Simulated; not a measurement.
The system is SrCo2P2.

```
Sr Co P
1.0
    -1.89700    1.89700    5.80500
     1.89700   -1.89700    5.80500
     1.89700    1.89700   -5.80500
Sr Co P
1 2 2
Direct
  0.00000 0.00000 0.00000
  0.25000 0.75000 0.50000
  0.75000 0.25000 0.50000
  0.64750 0.64750 0.00000
  0.35250 0.35250 0.00000
```

Alike in all runs: program unnamed; functional PBEsol; potentials or basis built-in PAW; cutoff 420 eV (not typed: the program's choice for these potentials); k mesh 10 × 10 × 10; occupations fermi-dirac, width 0.05 eV.

Starts and where they ended:

```tsv
start	free energy over the lowest (meV/atom)	net moment (μB)	site or absolute moments (μB)	gap
collinear spin, ferromagnetic start of up to 3.5 μB	0.0	0.65	Sr +0.00; Co +0.33; P -0.00	none (metal or under the smearing width)
collinear spin, ferromagnetic start of up to 2 μB	0.0	0.65	Sr +0.00; Co +0.33; P -0.00	none (metal or under the smearing width)
no spin polarisation	2.8	-	-	none (metal or under the smearing width)
collinear spin, ferrimagnetic start of up to 2 μB	0.0	0.65	Sr +0.00; Co +0.33; P -0.00	none (metal or under the smearing width)
collinear spin, antiferromagnetic start of up to 2 μB	0.0	-0.65	Sr -0.00; Co -0.33; P +0.00	none (metal or under the smearing width)
collinear spin, random start of up to 2.31 μB	0.0	0.65	Sr +0.00; Co +0.33; P -0.00	none (metal or under the smearing width)
```

Allowing spin polarisation gains 3 meV/atom. A still lower state may exist.

Caveats: the starting moments weren't kept (some runs).

Time and hardware: 6 timed runs behind this (PBEsol single point; inputs of 5 atoms) took 23 s to 1.8 min of wall time each (median 71 s), on one thread of Intel Xeon at 2.3 GHz. Launch command: `dft run input.yaml --threads 1 --pin off --max-ram 3584MiB --backend cpu --events-out ev --progress --plain --runs-dir out`. The hosts were shared, and the program was a development build.
